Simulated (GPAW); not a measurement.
Runs of GPAW 26.7.0 on ZrPbO3. It takes space group Pm-3m (No. 221, cubic). Conventional cell: a = 4.209 Å, b = 4.209 Å, c = 4.209 Å, α = 90.00°, β = 90.00°, γ = 90.00°. Pb (site symmetry m-3m) has 12 O at 2.98 Å as nearest neighbours. Around Zr (site symmetry m-3m) lie 6 O at 2.10 Å. O (site symmetry 4/mmm) is surrounded by 2 Zr at 2.10 Å. The cell is a database's computed one.

```csv
task,level,potentials or basis,cell,cutoff (eV),optimizer,fmax,max steps,convergence,supercell,gap on the mesh (eV),pressure (GPa),relaxed volume (Å³/atom)
relaxation of cell and atoms,PBEsol+D3(BJ),"PAW data sets generated in the run's folder for this functional, pw",relaxed,800,BFGS,0.02 eV/Å,60,density=1e-05 forces=0.0001,-,2.32,-0.1,13.88
phonons,LDA,"PAW data sets generated in the run's folder for this functional, pw",relaxed,680,-,-,-,density=1e-06 eigenstates=1e-09,1 × 1 × 1,2.32,0.0,-
relaxation of cell and atoms,PBEsol+D3,"PAW data sets generated in the run's folder for this functional, pw",relaxed,800,BFGS,0.02 eV/Å,60,density=1e-05 forces=0.0001,-,2.32,0.0,14.03
relaxation of cell and atoms,PBEsol,"PAW data sets generated in the run's folder for this functional, pw",relaxed,800,BFGS,0.02 eV/Å,60,density=1e-05 forces=0.0001,-,2.32,0.0,14.11
band structure,LDA,"the program's PAW data sets (release 1.2.1) made for this functional, pw",as given,800,-,-,-,-,-,(a),(b),-
```

Alike in all rows: no spin polarisation; k mesh 6 × 6 × 6; smearing fermi-dirac 0.05 eV.

Question: Fill in the values left out.

Answer: (a) 2.15; (b) -12.6.

Caveats: spin-orbit coupling is left out, which as a rule narrows the gap of such compounds by several tenths of an eV; the real-space grid changes only in steps as the cell moves (some runs); the cutoff is short for stress and forces, so pressures can be off by a GPa or more (some runs); some modes are imaginary (some runs); the LO-TO splitting is left out (some runs).

A k mesh can miss the band edges, and the runs leave out spin-orbit coupling on Pb, Zr.

Not every run made on this cell is shown here.

Wall times: PBEsol+D3(BJ) cell relaxation (5 atoms), 3.6 min; PBEsol cell relaxation (5 atoms), 3.7 min; PBEsol+D3 cell relaxation (5 atoms), 3.7 min; LDA band structure (5 atoms), 6 min; LDA phonon run, 9.5 min. They ran on one thread of various AMD EPYC, Arm Neoverse and Intel Xeon processors. Each time covers all that its run computed. The hosts were shared with other jobs.
